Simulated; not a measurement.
## In$_{3}$GaN$_{4}$: do energies and stresses tell the same story?

Computed with an electronic-structure code, DFT r2SCAN, scalar-relativistic, plane waves, PAW.

Cutoff 500 eV; k points 12×12×4 on the computed 8-atom cell (Γ-centred); Gaussian smearing, width 0.01 eV; no spin polarisation.

Relaxed cell: P3m1, a = 3.455 Å, b = 3.455 Å, c = 11.249 Å, α = 90.00°, β = 90.00°, γ = 120.00°, 8 atoms in the primitive cell. Whether it is the stable form of this composition wasn't checked.

Energies at zero smearing and pressures from the stress tensor, at volumes with shape and atoms relaxed:
```csv
V (Å³/atom),E − E(first) (meV/atom),P (GPa)
13.664,0.00,10.55
14.100,-20.73,4.84
14.537,-27.13,0.00
14.973,-21.36,-4.12
15.409,-5.29,-7.60
```

Question: Check P = −dE/dV between neighbouring volumes, and get the bulk modulus from the pressures alone.

Answer: With 1 eV/Å³ = 160.2 GPa:
```tsv
middle V (Å³/atom)	−ΔE/ΔV (GPa)	mean P (GPa)
13.882	7.615	7.694
14.318	2.351	2.418
14.755	-2.117	-2.061
15.191	-5.906	-5.858
```

The two differ by 0.08 GPa at most. The mean of two end pressures misses the average over a step by about ΔV² P″/12, up to 0.08 GPa here; with that taken off 0.00 GPa remains. Around V = 14.537 Å³/atom, the two neighbours give B = −V ΔP/ΔV = 14.537 × 8.96 / 0.872 = 149.3 GPa, against B0 = 148.5 GPa from the Birch–Murnaghan fit of the energies.

Wall-clock times with 8 atoms in the input, where recorded: r2SCAN fixed-volume relaxation (4 runs), 2 to 2.6 min each; r2SCAN cell relaxation, 3.4 min; r2SCAN single point, 3.4 min. They ran on 2 threads of Arm Neoverse V2. The times give a sense of scale, and aren't a controlled comparison. The hosts were shared, so the times are rough. The program was a development build.
